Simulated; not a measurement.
Does relaxation matter for the field gradients of BaTiO₃?

Start: a COD entry.

```xyz
5
Lattice="3.9841 0.0000 0.0000 0.0000 2.8371 2.8458 0.0000 -2.8371 2.8458" Properties=species:S:1:pos:R:3 pbc="T T T"
Ba    0.0000    0.0000    0.0000
Ti    1.9921    0.0000    2.8908
O     0.0000    0.0000    2.8008
O     1.9921   -1.3936    4.2579
O     1.9921    1.3936    4.2579
```

Sites (sets of like atoms) are named by element and the number of their first atom in this list.

Computed with an electronic-structure code: DFT, PBE, plane waves and PAW, scalar-relativistic, 420 eV cutoff, Γ-centred 8×8×8 k-points, Fermi–Dirac smearing 0.02 eV.

The largest force at the start is 0.20 eV/Å. Relaxing the ions at fixed cell moves them by 0.070 Å at most (atom 2, Ti) and 0.049 Å rms.

```tsv
site	atom	moved (Å)	first shell before	first shell after	V_zz before (10²¹ V/m²)	η before
Ba	1	0.038	12 O at 2.80–2.89 Å	12 O at 2.76–2.93 Å	-0.13	0.24
Ti	2	0.070	6 O at 1.95–2.07 Å	6 O at 1.87–2.16 Å	-0.63	0.07
O3	3	0.002	2 Ti at 1.99 Å, angle 175°	2 Ti at 2.00 Å, angle 171°	2.52	0.03
O4	4	0.054	2 Ti at 1.95–2.07 Å, angle 179°	2 Ti at 1.87–2.16 Å, angle 174°	2.57	0.05
```

Q: What are V_zz and η after the relaxation?

A: 

```
site  atom  V_zz after  η after  change of V_zz
  Ba     1        0.55     0.50               –
  Ti     2        0.87     0.35               –
  O3     3        2.83     0.02           +0.31
  O4     4        1.96     0.01           -0.61
```

The largest change of V_zz along a kept axis is on O4, from 2.57 to 1.96. In per cent, |V_zz| changes by -24 to +12 on O (all sites that start above 0.5, bar those whose gradient vanishes or changes sign or whose main axis turns by over 40°). On Ti, Ba the largest principal value lies along another axis in the second run, so the two V_zz can't be compared directly.

Without spin–orbit coupling (the program notes it for Ba) the gradients can shift by some per cent, and by up to a factor of two, as the program warns.

Of two timed runs behind this (inputs of 5 atoms), the shorter took 15 s of wall time and the longer 78 s, on one thread of Intel Xeon Platinum 8488C (Sapphire Rapids). Launch command: `dft run input.yaml --threads 1 --pin off --max-ram 3072MiB --backend cpu --events-out ev --progress --plain --runs-dir out`. The hosts were shared, so the times are rough. The program was a development build.
